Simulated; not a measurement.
# Te on an As site in GaAs

A defect calculation: Te on an As site in GaAs, supercell of 32 sites, in the charges +1, 0.

Method: DFT PBEsol, scalar-relativistic, plane waves, PAW.

## (1) The system as given

Symmetry: F-43m, No. 216, cubic system. The conventional cell has a = 5.750 Å, b = 5.750 Å, c = 5.750 Å, α = 90.00°, β = 90.00°, γ = 90.00°. Ga (site symmetry -43m) is surrounded by 4 As at 2.49 Å. As (site symmetry -43m) has 4 Ga at 2.49 Å as nearest neighbours.

Coordinates:

```
Ga As
1.0
     0.00000    2.87509    2.87509
     2.87509    0.00000    2.87509
     2.87509    2.87509    0.00000
Ga As
1 1
Cartesian
  0.0000 0.0000 0.0000
  4.3126 4.3126 4.3126
```

The structure comes from the Materials Project (structure only).

(A quick probe on a coarse mesh, which set the mesh and smearing, is not shown.)

## (3) The relaxation

Contents of input.yaml:

```yaml
crystal:
  lattice:
    - [0.0, 2.87509105, 2.87509105]
    - [2.87509105, 0.0, 2.87509105]
    - [2.87509105, 2.87509105, 0.0]
  atoms:
    - { symbol: Ga, position: [0.0, 0.0, 0.0] }
    - { symbol: As, position: [0.75, 0.75, 0.75] }
basis:
  ecutwfc: 420
kpoints:
  mp_grid: { grid: [10, 10, 10] }
hamiltonian:
  xc: pbesol
scf:
  occupations: { method: gaussian, width: 0.01 }
output:
  forces: true
  stress: true
  eigenvalues: true
  write_density: true
  write_potential: true
  elf: true
  volumetric_format: npy
relax:
  adjacent_minimum: "off"
  f_tol: 0.005
  max_steps: 80
  cell: { stress_tol: 0.05 }
```

Run with:

```sh
> dft run input.yaml --threads 4 --pin off --max-ram 8192MiB --backend cpu --events-out ev --progress --plain --runs-dir out
```

Further runs follow: seeking the band edges of the host; screening of the host, by linear response; host supercell without the defect; charge state 0; relaxing the defect, charge +1.

Q: Predict the outcome of this session. Wanted: relaxed cell; volume; formation energy; host gap; formation energy, neutral; moment, neutral; nearest atoms after relaxation, one image of each, neutral.

As calculated:

```
                                                               quantity                                                                      value
                                            relaxed cell (conventional)  a = 5.658 Å, b = 5.658 Å, c = 5.658 Å, α = 90.00°, β = 90.00°, γ = 90.00°
                                                   space group (0.01 Å)                                                            F-43m (No. 216)
                                                                 volume                                                              22.64 Å³/atom
formation energy (elements from runs with the same settings, not shown)                                                              -0.32 eV/atom
                                                               host gap                                                                    0.43 eV
                                              formation energy, neutral                                                                    1.05 eV
                                                        moment, neutral                                                                    0.00 μB
             nearest atoms after relaxation, one image of each, neutral                                                             4 Ga at 2.67 Å
                                     level (+1/0) above the valence top                                                  1.01 eV (outside the gap)
```

What this shows: The cell shrank by 4.7 % in volume on relaxing. Measured lattice constant a of GaAs: 5.65325 Å (298 K; a printed reference work, textbook). This calculation gives 5.658 Å (+0.1 %). That is the cell relaxed with PBEsol, without thermal expansion or zero-point motion. The neutral defect costs 1.05 eV against the elements. The neutral defect adds no moment in this cell, where a carrier can spread over band states. Among the charges computed the stable one is +1 at the valence top and stays so across the gap of 0.43 eV. In charge 0 the extra carrier would gain by moving to a band edge of the host at this level and cell size; a small cell and a semilocal functional both favour that, so a real bound level isn't ruled out. The alignment term, up to 0.17 eV here, is marked as doubtful by the program in a cell of this size. Levels are placed in the host's Kohn-Sham gap, which is usually too small at this level and squeezes them. With 32 host sites the defect feels its images, so energies are good to tenths of an eV at best. Other minima may exist. Where the defect's electrons or holes spill into a band, band filling in so small a cell adds more. Some runs ended without the moments they were started with. Spin-orbit coupling is left out, which matters for the bands of Te.

**Sources of the measured values.**

From a printed reference work, textbook, for a bulk crystal of GaAs at 298 K: lattice constant a 5.65325 ± 0.00002 Å.

Run times: 7 of the runs behind this took 0.56 s to 24 min of wall time each (median 22 s), on 4 threads of Arm Neoverse V2. Of these: PBEsol cell relaxation (2 atoms), 4.9 s; PBEsol phonon run, 22 s; PBEsol single point (2 runs, 2 to 32 atoms), 0.56 to 45 s each; PBEsol relaxation (2 runs, 32 atoms), 8.7 to 24 min each. The times give a sense of scale, and aren't a controlled comparison. The machines were shared, so the times are rough. The program was a development build.
